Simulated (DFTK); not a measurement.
MoSe2 under changes of volume

One of the cells (20.129 Å³/atom); the others are scaled copies at fixed shape and fractional positions:

```
Mo Se
1.0
     3.28800    0.00000    0.00000
    -1.64400    2.84749    0.00000
     0.00000    0.00000   12.90000
Mo Se
2 4
Direct
  0.66667 0.33333 0.75000
  0.33333 0.66667 0.25000
  0.66667 0.33333 0.37500
  0.33333 0.66667 0.87500
  0.66667 0.33333 0.12500
  0.33333 0.66667 0.62500
```

| Item | Value |
| --- | --- |
| Program | DFTK 0.8.2 |
| Functional | RPBE |
| Potentials or basis | SPMS 1.0 (PBE) |
| Cutoff | 816 eV |
| k mesh | 5 × 5 × 1 |
| Occupations | fermi-dirac, width 0.05 eV |
| Spin | no spin polarisation |

```csv
volume (Å³/atom),energy over the lowest point (meV/atom),pressure (GPa),gap on the mesh (eV),largest force (eV/Å)
18.922,177.18,22.0,0.84,2.449
19.324,126.59,18.0,0.86,2.021
19.727,85.56,14.4,0.89,1.624
20.129,?,?,?,?
20.532,28.61,8.2,0.92,0.916
20.935,11.10,5.5,0.93,0.600
21.337,0.00,3.1,0.94,0.306
```

Problem. What does the run at 20.129 Å³/atom give?

Solution. Energy over the lowest point 53.17 meV/atom; pressure 11.1 GPa; gap on the mesh 0.90 eV; largest force 1.257 eV/Å.

Worked out: A Birch-Murnaghan fit of order 3 (a polynomial in V^(-2/3)) to the other rows has its minimum at 21.95 Å³/atom, just outside them, with B0 = V·E''(V) = 107 GPa and B' = 4.4 at fixed shape and positions, which overstates the stiffness. It gives 53.21 meV/atom at 20.129 Å³/atom, against the run's 53.17, and -dE/dV = 11.3 GPa, against 11.1. A parabola through the other rows of the gap, of slope 0.827 eV per unit of ln V there, gives 0.90 eV, against the run's 0.90.

Energies are extrapolated to zero smearing.

Caveats: all runs use coarse meshes; the minimum lies near or beyond the end of the volumes run; the potentials were made for another functional, which shifts forces and pressure; an odd mesh through Γ misses points on the zone boundary, where band edges often lie; the cell's inner coordinates are idealised or old, which leaves forces on the atoms; this functional lacks dispersion, which binds the layers, so the pressure and a relaxed spacing across them are unreliable. Spin-orbit coupling on Mo, Se is left out.

Run times: 7 timed runs behind this (RPBE single point; inputs of 6 atoms) took 55 to 84 s of wall time each (median 74 s), on one thread of Intel Xeon 6975P-C (Granite Rapids). Launch command: `julia --threads=1 run.jl`. The hosts were shared with other jobs.
